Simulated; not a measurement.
MnO2:

```xyz
3
Lattice="2.8566 0.0000 0.0000 -1.4283 2.4739 0.0000 0.0000 0.0000 4.6014" Properties=species:S:1:pos:R:3 pbc="T T T"
Mn    0.0000    0.0000    2.3007
O     0.0000    1.6492    3.2499
O     1.4283    0.8246    1.3515
```

Measurements of this composition are mostly on another form, of space group No. 136.

Base run:

- Program: an electronic-structure code
- Functional: PBEsol
- Potentials or basis: all-electron LAPW, scalar-relativistic
- Cutoff: 418 eV (chosen from the basis error)
- Basis error allowed: 0.002 eV/atom
- k mesh: 11 × 11 × 6
- Occupations: fermi-dirac, width 0.05 eV
- Spin: collinear spin, ferromagnetic start
- Starting moments: [4.0, 0.0, 0.0] μB

Its results: band gap on the k mesh 0.75 eV, indirect (least direct gap 0.80 eV); pressure -2.1 GPa; net moment 3.00 μB per cell; site moments Mn +2.72; O +0.05 μB; largest force 0.161 eV/Å.

**Question.** The run is repeated on the same cell with these changes: functional from PBEsol to r2SCAN. What comes out?

**Answer.** Band gap on the k mesh 1.96 eV, indirect (least direct gap 2.05 eV); pressure -0.9 GPa; net moment 3.00 μB per cell; site moments Mn +2.81; O +0.02 μB; largest force 0.089 eV/Å.

r2SCAN gives the wider gap, since meta-GGAs in the generalised Kohn-Sham scheme recover part of the derivative discontinuity.

Caveats: a cell with one magnetic atom can't hold antiferromagnetic order, which such compounds often take.

Wall-clock times with 3 atoms in the input: PBEsol band structure, 23 s; r2SCAN band structure, 37 s. They ran on 4 threads of Arm Neoverse V1. Launch command: `dft run input.yaml --threads 4 --pin off --max-ram 12288MiB --backend cpu --events-out ev --progress --plain --runs-dir out`. This isn't a like-for-like benchmark. The hosts were shared, and the program was a development build.
